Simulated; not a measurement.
The system is GdPd3.

```
CELL_PARAMETERS angstrom
4.08000 0.00000 0.00000
0.00000 4.08000 0.00000
0.00000 0.00000 4.08000
ATOMIC_POSITIONS crystal
Gd 0.00000 0.00000 0.00000
Pd 0.50000 0.50000 0.00000
Pd 0.50000 0.00000 0.50000
Pd 0.00000 0.50000 0.50000
```

* Program: an electronic-structure code
* Task: single point
* Functional: PBE
* Potentials or basis: built-in PAW
* Cutoff: 420 eV (not typed: the program's choice for these potentials)
* k mesh: 7 × 7 × 7
* Occupations: fermi-dirac, width 0.05 eV
* Spin: collinear spin, ferromagnetic start
* Starting moments: [7.0, 0.0, 0.0, 0.0] μB

On this cell: pressure 6.8 GPa; largest force zero by symmetry; net moment 7.04 μB per cell; site moments Gd +6.92; Pd +0.01 μB; band gap on the k mesh none (metal or under the smearing width).

The same run follows on a disturbed copy (atoms moved at random, drawn with an rms of 0.05 Å):

```
CELL_PARAMETERS angstrom
4.08000 0.00000 0.00000
0.00000 4.08000 0.00000
0.00000 0.00000 4.08000
ATOMIC_POSITIONS crystal
Gd 0.98863 0.00266 0.99594
Pd 0.50798 0.49759 0.00751
Pd 0.48691 0.99282 0.49761
Pd 0.00247 0.49800 0.49406
```

Q: What changes?

A: The energy (extrapolated to zero smearing) moves by +7.0 meV/atom; pressure 7.1 GPa; largest force 0.473 eV/Å; net moment 7.04 μB per cell; site moments Gd +6.91; Pd +0.01 μB; band gap on the k mesh none (metal or under the smearing width).

Forces in eV/Å, atoms in the order of the input:
```
Gd   0.259 -0.141 -0.018
Pd  -0.389  0.023 -0.268
Pd   0.234  0.110  0.090
Pd  -0.104  0.008  0.196
```

Stress tensor (GPa, compression positive):
```
7.13 0.02 0.04
0.02 7.15 0.07
0.04 0.07 6.92
```

Caveats: spin-orbit coupling is left out, which moves the levels of the heavy elements; without U or exact exchange the f levels are misplaced, which can shift volumes.

Timing: of two timed runs behind this (PBE single point; inputs of 4 atoms), the shorter took 10 s of wall time and the longer 3.1 min, on one thread of Intel Xeon at 2.3 GHz. Launch command: `dft run input.yaml --threads 1 --pin off --max-ram 3584MiB --backend cpu --events-out ev --progress --plain --runs-dir out`. The hosts were shared, and the program was a development build.
